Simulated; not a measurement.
Take a crystal in which Mg has been replaced by Cd on all its sites, with the cell rescaled by a rough guess (in some cases also distorted within its space group) and nothing relaxed:

```
CELL_PARAMETERS angstrom
1.77029 1.02208 5.77265
-1.77029 1.02208 5.77265
0.00000 -2.04416 5.77265
ATOMIC_POSITIONS crystal
Cd 0.00000 0.00000 0.00000
Cl 0.25000 0.25000 0.25000
Cl 0.75000 0.75000 0.75000
```

Level of theory: DFT PBEsol, scalar-relativistic, plane waves, PAW.

Settings: cutoff 420 eV, Γ-centred mesh 9×9×9 on the computed 3-atom cell, Gaussian smearing of 0.02 eV; no spin polarisation.

**Question.** Will this cell want to expand or contract, and how hard?

**Answer.** The pressure is 11.7 GPa (positive in compression), so the cell would expand.

**Question.** Is it a metal on this mesh?

**Answer.** No: the gap is 3.98 eV, the least direct gap 4.11 eV.

**Question.** What is its energy against the elements in their standard states?

**Answer.** -1.031 eV/atom at this unrelaxed geometry, with the elements in the same functional.

An odd mesh misses points on the zone edge, so a gap read on it can be too wide. The cell holds layers, and where no dispersion correction was added their binding is poorly described.

Timing: 3 timed runs behind this (inputs of 2 to 3 atoms) needed 0.98 to 12 s of wall time each, on 1 to 4 threads (processor not recorded). For example: PBEsol single point, 12 s on one thread. Launch command of the longest: `dft run input.yaml --threads 1 --pin off --max-ram 1331MiB --backend cpu --events-out ev --progress --plain --runs-dir out`. The program was a development build.
